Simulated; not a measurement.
YbN: what relativity and spin–orbit coupling change

```
CELL_PARAMETERS angstrom
0.00000 2.39260 2.39260
2.39260 0.00000 2.39260
2.39260 2.39260 0.00000
ATOMIC_POSITIONS crystal
Yb 0.00000 0.00000 0.00000
N 0.50000 0.50000 0.50000
```

Atom numbers follow the list: Yb1, N2.

The cell is COD entry 9008771, as deposited and not checked against the literature; nothing was relaxed.

Where the f shell is localised, expect the real compound to differ from this run without U.

One fixed cell is solved with PBE by PAW (frozen-core files) under different relativistic treatments. Pressure is positive in compression.

Numerical set-up: a Γ-centred 12×12×12 k mesh, Fermi–Dirac smearing of 0.05 eV, cutoff 420 eV, no spin polarisation.

(1) Order the settings by the pressure that they give at this fixed cell, lowest first.
A. with spin–orbit coupling
B. scalar-relativistic

Results:

(1) A (0.66 GPa), B (1.30 GPa).

Cost: of two timed runs behind this (inputs of 2 atoms), the shorter needed 12 s of wall time and the longer 27 s, on one thread (processor not recorded). The program was a development build.
